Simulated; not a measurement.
Crystal: NdC2.

```
Nd C
1.0
    -1.91000    1.91000    3.19500
     1.91000   -1.91000    3.19500
     1.91000    1.91000   -3.19500
Nd C
1 2
Direct
  0.00000 0.00000 0.00000
  0.60100 0.60100 0.00000
  0.39900 0.39900 0.00000
```

Alike in all runs: program unnamed; functional PBEsol; potentials or basis built-in PAW; cutoff 420 eV (not typed: the program's choice for these potentials); k mesh 10 × 10 × 10; occupations fermi-dirac, width 0.05 eV.

The same cell was started in several ways:

```tsv
start	free energy over the lowest (meV/atom)	net moment (μB)	site or absolute moments (μB)	gap
collinear spin, ferromagnetic start of up to 3 μB	0.0	3.42	Nd +3.09; C -0.01	none (metal or under the smearing width)
collinear spin, random start of up to 2.97 μB	0.0	-3.42	Nd -3.09; C +0.01	none (metal or under the smearing width)
collinear spin, ferromagnetic start of up to 4.5 μB	0.0	3.42	Nd +3.09; C -0.01	none (metal or under the smearing width)
no spin polarisation	463.8	-	-	none (metal or under the smearing width)
```

Allowing spin polarisation gains 464 meV/atom. A still lower state may exist.

Caveats: without U or exact exchange the f levels are misplaced, which can close gaps and shift moments and volumes; the magnetic or orbital state may not be the lowest (some runs); spin-orbit coupling is left out, which moves the levels of the heavy elements (some runs); forces of over 1 eV/Å show positions far from the minimum, so gaps and moduli don't describe the material at rest (some runs).

Cost: 4 timed runs behind this (PBEsol single point; inputs of 3 atoms) needed 3.1 to 40 s of wall time each, on 2 threads of Intel Xeon Platinum 8375C (Ice Lake). Launch command: `dft run input.yaml --threads 2 --pin off --max-ram 5632MiB --backend cpu --events-out ev --progress --plain --runs-dir out`. The hosts were shared, and the program was a development build.
